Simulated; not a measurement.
The system is CaSb2.

```
Sb Ca
1.0
     4.69673    0.00000    0.00000
     0.00000    4.27080    0.00000
    -2.02930    0.00000    8.76930
Sb Ca
4 2
Direct
  0.95001 0.75000 0.38303
  0.04999 0.25000 0.61697
  0.19961 0.75000 0.98053
  0.80039 0.25000 0.01947
  0.59071 0.75000 0.71222
  0.40929 0.25000 0.28778
```

The cell is a database's computed one.

* Program: an electronic-structure code
* Task: relaxation of cell and atoms
* Functional: PBEsol
* Dispersion: D3(BJ)
* Potentials or basis: built-in PAW
* Cutoff: 420 eV (not typed: the program's choice for these potentials)
* k mesh: 6 × 6 × 3
* Occupations: fermi-dirac, width 0.05 eV
* Spin: no spin polarisation

At the start: volume 29.32 Å³/atom.

**Question.** Where does the relaxation end?

**Answer.** It ends after 9 steps and the volume is 25.50 Å³/atom (-13.0 %); space group Cmcm (No. 63, to 0.05 Å).

The path:
| step | energy change (eV) | largest force (eV/Å) | volume (Å³) |
| --- | --- | --- | --- |
| 1 | 0.0000 | 0.2687 | 175.90 |
| 2 | -0.3539 | 0.3418 | 156.37 |
| 3 | -0.4242 | 0.1812 | 152.69 |
| 4 | -0.4427 | 0.0739 | 152.40 |
| 5 | -0.4444 | 0.0189 | 153.16 |
| 6 | -0.4446 | 0.0046 | 153.07 |
| 7 | -0.4412 | 0.0047 | 153.07 |
| 8 | -0.4413 | 0.0022 | 153.01 |
| 9 | -0.4412 | 0.0022 | 153.01 |

Final structure:
```xyz
6
Lattice="4.4640 0.0000 -0.0811 0.0000 4.2268 0.0000 -2.0802 0.0000 8.1470" Properties=species:S:1:pos:R:3 pbc="T T T"
Sb    3.3967    3.1701    2.9624
Sb   -1.0129    1.0567    5.1034
Sb   -0.9650    3.1701    8.0328
Sb    3.3487    1.0567    0.0331
Ca    1.2263    3.1701    5.6630
Ca    1.1574    1.0567    2.4029
```

Caveat: the plane-wave basis is chosen anew once the cell has moved, so the energies of steps on either side of that aren't comparable; pairwise dispersion overbinds metals, which lowers pressure and volume; the PAW data sets come from PBE, with cores solved anew for the run's functional, which leaves a small shift of forces and pressure.

Timing: a run of the PBEsol+D3(BJ) cell relaxation behind this (6 atoms in its input) took 3.5 min of wall time on one thread of Intel Xeon at 2.3 GHz, with a peak memory of 0.61 GiB. The command was `dft run input.yaml --threads 1 --pin off --max-ram 3584MiB --backend cpu --events-out ev --progress --plain --runs-dir out`. The host was shared, so the time is rough. The program was a development build.
